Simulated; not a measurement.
# ZrSe₂: a line through an energy map

Aim: follow the energy of ZrSe2 (P-3m1, No. 164; 3 atoms in the cell) along one coordinate, lattice constant a (and b), with the other held at lattice constant c = 5.746 Å.

The COD entry's cell or inner coordinates are ideal or old and differ from later refinements, so a difference from it is no clean test against experiment.

Program: an electronic-structure code. Level of theory: DFT PBE+D3(BJ), scalar-relativistic, plane waves, PAW. These are calculated values, not measurements.

19 further runs of the same task are left out: 19 set aside as unsound or not needed.

### 1 The system as given

The structure is trigonal, space group P-3m1 (No. 164). Conventional cell: a = 3.736 Å, b = 3.736 Å, c = 6.035 Å, α = 90.00°, β = 90.00°, γ = 120.00°. Around Zr (site symmetry -3m) lie 6 Se at 2.68 Å. Se (site symmetry 3m) has 3 Zr at 2.68 Å as nearest neighbours.

As a file:

```cif
data_structure
_symmetry_space_group_name_H-M 'P-3m1'
_symmetry_Int_Tables_number 164
_cell_length_a 3.7361
_cell_length_b 3.7361
_cell_length_c 6.0353
_cell_angle_alpha 90.000
_cell_angle_beta 90.000
_cell_angle_gamma 120.000
_cell_volume 72.96
loop_
_atom_site_label
_atom_site_type_symbol
_atom_site_symmetry_multiplicity
_atom_site_Wyckoff_symbol
_atom_site_fract_x
_atom_site_fract_y
_atom_site_fract_z
_atom_site_occupancy
Zr1 Zr 1 a 0.00000 0.00000 0.00000 1
Se1 Se 2 d 0.33333 0.66667 0.26481 1
```

It is the result of an earlier relaxation at this level (volume 24.32 Å³/atom; gap on the mesh: none (metal)).

### 2 Plan of the line

The energy is mapped over the lattice constants a and c of the conventional cell.

First coordinate, lattice constant a (and b): 7 values from 3.475 to 3.998 Å. Second coordinate, lattice constant c: 7 values from 5.166 to 6.904 Å.

Nothing else is relaxed (fractional coordinates fixed). Energies count from the relaxed crystal. Points are written as (first, second).

### 3 The run at (3.475 Å, 5.746 Å)

Contents of input.yaml:

```yaml
crystal:
  lattice:
    - [3.4746, 0.0, 0.0]
    - [-1.7373, 3.009091868, 0.0]
    - [0.0, 0.0, 5.7456]
  atoms:
    - { symbol: Zr, position: [0.0, 0.0, 0.0] }
    - { symbol: Se, position: [0.3333333333, 0.6666666667, 0.2648050718] }
    - { symbol: Se, position: [0.6666666667, 0.3333333333, 0.7351949282] }
basis:
  ecutwfc: 420
kpoints:
  mp_grid: { grid: [12, 12, 8] }
hamiltonian:
  xc: pbe
  pseudopotentials: { kind: paw, paw: { folder: soft_1 } }
  dispersion: d3bj
scf:
  occupations: { method: gaussian, width: 0.15 }
output:
  forces: true
  stress: true
  eigenvalues: true
```

Launch:

```sh
$ dft run input.yaml --threads 1 --pin off --max-ram 2048MiB --backend cpu --events-out ev --progress --plain --runs-dir out
```

Log, shortened:

```text
Warning: RAYON_NUM_THREADS=1 ignored (pool sized by the plan → 1); use --threads N
[...]
Pseudopotentials: kind: paw
Pseudopotential: Zr, paw, valence charge 12, recommended cutoff 420 eV (normal), <dir>
Pseudopotential: Se, paw, valence charge 16, recommended cutoff 420 eV (normal), <dir>
Functional definition: PBE
[...]
Crystal: 3 atoms, lattice volume = 60.072 Å³
Basis set: ecut = 420 eV, 1153 PW (Γ), exchange–correlation on 48×48×80 points (8 copies of the dense FFT grid, shifted against one another)
Bands: 27, of which v1, the nominal top of the filled ones, is band 22 counted from 1 (21 counted from 0)
Symmetry: 12 space group operations
Space group: P-3m1 (ITA 164), of the structure as read, at distance tolerance 3.9e-5 Å
k-points: 131 of 1152
[...]
SCF iter   1: F=—  HF=-15131.129224 eV  |F-HF|=—  |Δ(HF+E_count)|=         —  Δρ=1.08e-1  dr2=2.91e1  ethr=3.10e-3  ⟨swp⟩=5.6  Hψ=14896  notcnv=0
[...]
SCF iter  10: F=-15126.434833 eV  HF=-15126.434833 eV  |F-HF|=5.37e-8  |Δ(HF+E_count)|=   5.31e-7  Δρ=1.13e-5  dr2=9.11e-8  ethr=2.27e-10  ⟨swp⟩=9.3  Hψ=17974  notcnv=0
[...]
SCF converged after 10 iterations
Free energy (F): -15126.434833 eV
[...]
E sigma→0 (E₀):  -15126.432617 eV
Entropy (-TS):   -0.004431 eV (-1.477 meV/atom)
Fermi energy:    12.388310 eV
[...]
--- Forces (eV/Å), atoms counted from 1 ---
  atom   1  Zr    -0.00000000     0.00000000     0.00000000
  atom   2  Se     0.00000000    -0.00000000     2.63280835
  atom   3  Se    -0.00000000     0.00000000    -2.63280835
[...]
--- Stress (GPa, compression-positive) ---
       24.604875       0.000000       0.000000
        0.000000      24.604875       0.000000
        0.000000       0.000000      23.022169
  P = ⅓ Tr σ = 24.0773 GPa (240.773 kbar)
--- Band table (eV; the first three rows and the last of 131) ---
  k-point 0: bands = ["-36.3950", "-34.9489", "-34.9489", "-34.9476", "-34.9476", "-34.9415", "-34.9410", "-34.9300", "-34.9300", "-34.9298", "-34.9298", "-14.7004", "-14.3821", "-14.3821", "-2.1090", "-0.0240", "6.2521", "9.3110", "9.3110", "12.5459", "12.6722", "12.6722", "13.5428", [...]
[...]
```

Run time: 8.3 s. Hardware: 1 thread of Intel Xeon Platinum 8488C (Sapphire Rapids), shared host; peak memory 0.5 GiB.

Energy on the map's scale: 276 meV/atom.

### 4 The run at (3.562 Å, 5.746 Å)

input.yaml, as its differences from that of step 3:

```diff
@@ -2,4 +2,4 @@
   lattice:
-    - [3.4746, 0.0, 0.0]
-    - [-1.7373, 3.009091868, 0.0]
+    - [3.5617, 0.0, 0.0]
+    - [-1.78085, 3.0845226807, 0.0]
     - [0.0, 0.0, 5.7456]
```

Launch:

```sh
$ dft run input.yaml --threads 1 --pin off --max-ram 2048MiB --backend cpu --events-out ev --progress --plain --runs-dir out
```

Log, shortened:

```text
[...]
SCF converged after 10 iterations
Free energy (F): -15126.820899 eV
[...]
E sigma→0 (E₀):  -15126.819175 eV
Entropy (-TS):   -0.003448 eV (-1.149 meV/atom)
Fermi energy:    11.632434 eV
[...]
--- Forces (eV/Å), atoms counted from 1 ---
  atom   1  Zr     0.00000000    -0.00000000     0.00000000
  atom   2  Se     0.00000000    -0.00000000     1.88808041
  atom   3  Se    -0.00000000     0.00000000    -1.88808041
[...]
--- Stress (GPa, compression-positive) ---
       16.240699      -0.000000       0.000000
       -0.000000      16.240699      -0.000000
        0.000000       0.000000      16.421649
  P = ⅓ Tr σ = 16.3010 GPa (163.010 kbar)
--- Band table (eV; the first three rows and the last of 131) ---
  k-point 0: bands = ["-37.4053", "-35.6665", "-35.6665", "-35.6653", "-35.6653", "-35.6606", "-35.6602", "-35.6492", "-35.6492", "-35.6490", "-35.6490", "-15.6256", "-15.3913", "-15.3913", "-2.6440", "-0.6961", "5.7372", "8.5061", "8.5061", "11.7171", "11.7171", "11.8157", "12.6719", [...]
[...]
```

Wall time 8.9 s (1 thread of Intel Xeon Platinum 8488C (Sapphire Rapids), shared host); peak memory 0.51 GiB.

On the map this point reads 148 meV/atom.

### 5 Grid point (3.649 Å, 5.746 Å)

input.yaml, as its differences from that of step 4:

```diff
@@ -2,4 +2,4 @@
   lattice:
-    - [3.5617, 0.0, 0.0]
-    - [-1.78085, 3.0845226807, 0.0]
+    - [3.6489, 0.0, 0.0]
+    - [-1.82445, 3.1600400959, 0.0]
     - [0.0, 0.0, 5.7456]
```

Launch:

```sh
$ dft run input.yaml --threads 1 --pin off --max-ram 2048MiB --backend cpu --events-out ev --progress --plain --runs-dir out
```

Log, shortened:

```text
Warning: RAYON_NUM_THREADS=1 ignored (pool sized by the plan → 1); use --threads N
[...]
Pseudopotentials: kind: paw
Pseudopotential: Zr, paw, valence charge 12, recommended cutoff 420 eV (normal), <dir>
Pseudopotential: Se, paw, valence charge 16, recommended cutoff 420 eV (normal), <dir>
Functional definition: PBE
[...]
Crystal: 3 atoms, lattice volume = 66.251 Å³
Basis set: ecut = 420 eV, 1291 PW (Γ), exchange–correlation on 50×50×80 points (8 copies of the dense FFT grid, shifted against one another)
Bands: 27, of which v1, the nominal top of the filled ones, is band 22 counted from 1 (21 counted from 0)
Symmetry: 12 space group operations
Space group: P-3m1 (ITA 164), of the structure as read, at distance tolerance 4.0e-5 Å
k-points: 131 of 1152
[...]
SCF iter   1: F=—  HF=-15130.565539 eV  |F-HF|=—  |Δ(HF+E_count)|=         —  Δρ=9.32e-2  dr2=2.24e1  ethr=3.10e-3  ⟨swp⟩=5.3  Hψ=14791  notcnv=0
[...]
SCF iter  11: F=-15127.067171 eV  HF=-15127.067171 eV  |F-HF|=1.09e-10  |Δ(HF+E_count)|=   9.46e-8  Δρ=2.76e-6  dr2=6.97e-9  ethr=2.27e-10  ⟨swp⟩=7.0  Hψ=14772  notcnv=0
[...]
SCF converged after 11 iterations
Free energy (F): -15127.067171 eV
[...]
E sigma→0 (E₀):  -15127.065942 eV
Entropy (-TS):   -0.002459 eV (-0.820 meV/atom)
Fermi energy:    10.945718 eV
[...]
--- Forces (eV/Å), atoms counted from 1 ---
  atom   1  Zr    -0.00000000    -0.00000000     0.00000000
  atom   2  Se     0.00000000     0.00000000     1.24911867
  atom   3  Se     0.00000000    -0.00000000    -1.24911867
[...]
--- Stress (GPa, compression-positive) ---
        9.214097       0.000000       0.000000
        0.000000       9.214097      -0.000000
        0.000000      -0.000000      11.128353
  P = ⅓ Tr σ = 9.8522 GPa (98.522 kbar)
--- Band table (eV; the first three rows and the last of 131) ---
[... band rows left out ...]
[...]
```

Run time: 9.3 s. Hardware: 1 thread of Intel Xeon Platinum 8488C (Sapphire Rapids), shared host; peak memory 0.49 GiB.

Energy on the map's scale: 66 meV/atom.

### 6 Point (3.736 Å, 5.746 Å)

input.yaml, as its differences from that of step 5:

```diff
@@ -2,4 +2,4 @@
   lattice:
-    - [3.6489, 0.0, 0.0]
-    - [-1.82445, 3.1600400959, 0.0]
+    - [3.7360944145, 0.0, 0.0]
+    - [-1.8680472072, 3.2355526739, 0.0]
     - [0.0, 0.0, 5.7456]
```

Launch:

```sh
$ dft run input.yaml --threads 1 --pin off --max-ram 2048MiB --backend cpu --events-out ev --progress --plain --runs-dir out
```

Log, shortened:

```text
Warning: RAYON_NUM_THREADS=1 ignored (pool sized by the plan → 1); use --threads N
[...]
Pseudopotentials: kind: paw
Pseudopotential: Zr, paw, valence charge 12, recommended cutoff 420 eV (normal), <dir>
Pseudopotential: Se, paw, valence charge 16, recommended cutoff 420 eV (normal), <dir>
Functional definition: PBE
[...]
Crystal: 3 atoms, lattice volume = 69.455 Å³
Basis set: ecut = 420 eV, 1363 PW (Γ), exchange–correlation on 50×50×80 points (8 copies of the dense FFT grid, shifted against one another)
Bands: 27, of which v1, the nominal top of the filled ones, is band 22 counted from 1 (21 counted from 0)
Symmetry: 12 space group operations
Space group: P-3m1 (ITA 164), of the structure as read, at distance tolerance 4.1e-5 Å
k-points: 131 of 1152
[...]
SCF iter   1: F=—  HF=-15130.228399 eV  |F-HF|=—  |Δ(HF+E_count)|=         —  Δρ=8.70e-2  dr2=1.99e1  ethr=3.10e-3  ⟨swp⟩=5.5  Hψ=14851  notcnv=0
[...]
SCF iter  11: F=-15127.190631 eV  HF=-15127.190631 eV  |F-HF|=8.95e-10  |Δ(HF+E_count)|=   1.05e-7  Δρ=2.66e-6  dr2=6.94e-9  ethr=2.27e-10  ⟨swp⟩=6.3  Hψ=13602  notcnv=0
[...]
SCF converged after 11 iterations
Free energy (F): -15127.190631 eV
[...]
E sigma→0 (E₀):  -15127.189622 eV
Entropy (-TS):   -0.002016 eV (-0.672 meV/atom)
Fermi energy:    10.324606 eV
[...]
--- Forces (eV/Å), atoms counted from 1 ---
  atom   1  Zr     0.00000000    -0.00000000     0.00000000
  atom   2  Se     0.00000000    -0.00000000     0.70697048
  atom   3  Se    -0.00000000     0.00000000    -0.70697048
[...]
--- Stress (GPa, compression-positive) ---
        3.340671       0.000000      -0.000000
        0.000000       3.340671      -0.000000
       -0.000000      -0.000000       6.895009
  P = ⅓ Tr σ = 4.5255 GPa (45.255 kbar)
--- Band table (eV; the first three rows and the last of 131) ---
[... band rows left out ...]
[...]
```

It took 9.2 s on 1 thread of Intel Xeon Platinum 8488C (Sapphire Rapids), shared host; peak memory 0.49 GiB.

On the map this point reads 24 meV/atom.

### 7 Grid point (3.910 Å, 5.746 Å)

input.yaml, as its differences from that of step 6:

```diff
@@ -2,4 +2,4 @@
   lattice:
-    - [3.7360944145, 0.0, 0.0]
-    - [-1.8680472072, 3.2355526739, 0.0]
+    - [3.9104, 0.0, 0.0]
+    - [-1.9552, 3.386505739, 0.0]
     - [0.0, 0.0, 5.7456]
@@ -23 +23,5 @@
   eigenvalues: true
+  write_density: true
+  write_potential: true
+  elf: true
+  volumetric_format: npy
```

Launch:

```sh
$ dft run input.yaml --threads 1 --pin off --max-ram 2048MiB --backend cpu --events-out ev --progress --plain --runs-dir out
```

Log, shortened:

```text
[...]
SCF converged after 9 iterations
Free energy (F): -15127.133744 eV
[...]
E sigma→0 (E₀):  -15127.132915 eV
Entropy (-TS):   -0.001657 eV (-0.552 meV/atom)
Fermi energy:    9.163374 eV
[...]
--- Forces (eV/Å), atoms counted from 1 ---
  atom   1  Zr     0.00000000    -0.00000000     0.00000000
  atom   2  Se    -0.00000000    -0.00000000    -0.14492418
  atom   3  Se    -0.00000000     0.00000000     0.14492418
[...]
--- Stress (GPa, compression-positive) ---
       -5.430908      -0.000000       0.000000
       -0.000000      -5.430908       0.000000
        0.000000       0.000000       0.727046
  P = ⅓ Tr σ = -3.3783 GPa (-33.783 kbar)
--- Band table (eV; the first three rows and the last of 131) ---
  k-point 0: bands = ["-40.8943", "-38.1529", "-38.1529", "-38.1520", "-38.1520", "-38.1479", "-38.1479", "-38.1457", "-38.1457", "-38.1457", "-38.1457", "-18.9146", "-18.8214", "-18.8214", "-4.4623", "-2.9679", "4.0815", "5.8982", "5.8982", "8.5807", "8.5807", "9.2518", "9.7354", [...]
[...]
```

Wall time 12 s (1 thread of Intel Xeon Platinum 8488C (Sapphire Rapids), shared host); peak memory 0.5 GiB.

Density in a lattice plane of the grid's cell (edges 3.91 and 5.75 Å, at 0.000 of the third edge), which holds Zr.

Ten even steps from '0' (0.01 e/Å³) to '9' (4.06 e/Å³):
```
9973100000001379
7642000000000246
2210000000000012
0000000000000000
0000000000000000
0000000000000000
0000000000000000
0000000000000000
0000000000000000
0000000000000000
0000000000000000
0000000000000000
0000000000000000
0000000000000000
0000000000000000
0000000000000000
2210000000000012
7642000000000246
9973100000001379
8984100000001489
```
Columns run along the first of these edges and rows up along the second, over one cell in 16 and 20 even steps from the bottom left corner. Atoms in the plane (fractional): Zr at (0.00, 0.00).

ELF in the same plane.

Ten even steps from '0' (0.01) to '9' (0.78):
```
5798312333213897
9996224666422699
7642247888742246
1112478999874211
0013689999986310
0013689999986310
0012578888875210
0001245666542100
0000011222110000
0000000010000000
0000011222110000
0001245666542100
0012578888875210
0013689999986310
0013689999986310
1112478999874211
7642247888742246
9996224666422699
5798312333213897
0499411222114994
```
Columns run along the first of these edges and rows up along the second, over one cell in 16 and 20 even steps from the bottom left corner. Atoms in the plane (fractional): Zr at (0.00, 0.00).

Both are smooth fields of the valence electrons: close to the nuclei they are not physical.

Maxima of ELF outside the ion cores: 0.84 beside Se, off the lines to its neighbours, 0.9 Å from Se; 0.81 on the Se–Zr line, 0.9 Å from Se.

Energy on the map's scale: 43 meV/atom.

### 8 Point (3.998 Å, 5.746 Å)

input.yaml, as its differences from that of step 7:

```diff
@@ -2,4 +2,4 @@
   lattice:
-    - [3.9104, 0.0, 0.0]
-    - [-1.9552, 3.386505739, 0.0]
+    - [3.9976, 0.0, 0.0]
+    - [-1.9988, 3.4620231542, 0.0]
     - [0.0, 0.0, 5.7456]
@@ -23,5 +23 @@
   eigenvalues: true
-  write_density: true
-  write_potential: true
-  elf: true
-  volumetric_format: npy
```

Launch:

```sh
$ dft run input.yaml --threads 1 --pin off --max-ram 2048MiB --backend cpu --events-out ev --progress --plain --runs-dir out
```

Log, shortened:

```text
Warning: RAYON_NUM_THREADS=1 ignored (pool sized by the plan → 1); use --threads N
[...]
Pseudopotentials: kind: paw
Pseudopotential: Zr, paw, valence charge 12, recommended cutoff 420 eV (normal), <dir>
Pseudopotential: Se, paw, valence charge 16, recommended cutoff 420 eV (normal), <dir>
Functional definition: PBE
[...]
Crystal: 3 atoms, lattice volume = 79.518 Å³
Basis set: ecut = 420 eV, 1555 PW (Γ), exchange–correlation on 54×54×80 points (8 copies of the dense FFT grid, shifted against one another)
Bands: 27, of which v1, the nominal top of the filled ones, is band 22 counted from 1 (21 counted from 0)
Symmetry: 12 space group operations
Space group: P-3m1 (ITA 164), of the structure as read, at distance tolerance 4.3e-5 Å
k-points: 131 of 1152
[...]
SCF iter   1: F=—  HF=-15129.054349 eV  |F-HF|=—  |Δ(HF+E_count)|=         —  Δρ=7.30e-2  dr2=1.46e1  ethr=3.10e-3  ⟨swp⟩=5.7  Hψ=14683  notcnv=0
[...]
SCF iter  10: F=-15126.981876 eV  HF=-15126.981876 eV  |F-HF|=5.76e-9  |Δ(HF+E_count)|=   1.27e-7  Δρ=2.24e-6  dr2=5.28e-9  ethr=2.27e-10  ⟨swp⟩=5.4  Hψ=13107  notcnv=0
[...]
SCF converged after 10 iterations
Free energy (F): -15126.981876 eV
[...]
E sigma→0 (E₀):  -15126.981118 eV
Entropy (-TS):   -0.001515 eV (-0.505 meV/atom)
Fermi energy:    8.610879 eV
[...]
--- Forces (eV/Å), atoms counted from 1 ---
  atom   1  Zr     0.00000000    -0.00000000     0.00000000
  atom   2  Se    -0.00000000    -0.00000000    -0.47353725
  atom   3  Se     0.00000000     0.00000000     0.47353725
[...]
--- Stress (GPa, compression-positive) ---
       -8.625553       0.000000      -0.000000
        0.000000      -8.625553      -0.000000
       -0.000000      -0.000000      -1.471439
  P = ⅓ Tr σ = -6.2408 GPa (-62.408 kbar)
--- Band table (eV; the first three rows and the last of 131) ---
[... band rows left out ...]
[...]
```

Wall time 9.7 s (1 thread of Intel Xeon Platinum 8488C (Sapphire Rapids), shared host); peak memory 0.55 GiB.

On the map this point reads 94 meV/atom.

### 9 Results

```
lattice constant a (and b) (Å)  step  energy (meV/atom)  slope (meV/atom per Å)  pressure (GPa)  largest force on an atom (eV/Å)
                         3.475     3                276                   −1770            24.1                             2.63
                         3.562     4                148                   −1198            16.3                             1.89
                         3.649     5                 66                    −696             9.9                             1.25
                         3.736     6                 24                    −258             4.5                             0.71
                         3.823     –                 19                     118             0.2                             0.24
                         3.910     7                 43                     440            −3.4                             0.14
                         3.998     8                 94                     714            −6.2                             0.47
```

Energies count from the relaxed crystal. Rows without a step come from runs not printed here or follow by symmetry. Slopes come from the forces (and the stress, where the cell changes), not from differences of energies.

**Reading.** The lowest point of the line is at 3.823 Å, 19 meV/atom from the zero. Energies and slopes round the minimum, fitted together, put the minimum at 3.7945 Å, with a curvature of about 4200 meV/atom per Å². The highest point computed, at 3.475 Å, lies 258 meV/atom above the lowest. This is one cut through a surface in two coordinates; the map's lowest point lies off it. The gap on the mesh closes on part of the grid.

Counted by bands, a gap of 0.04 to 0.08 eV stays open on the mesh in 3 runs that read as metallic: the smearing reaches across it.
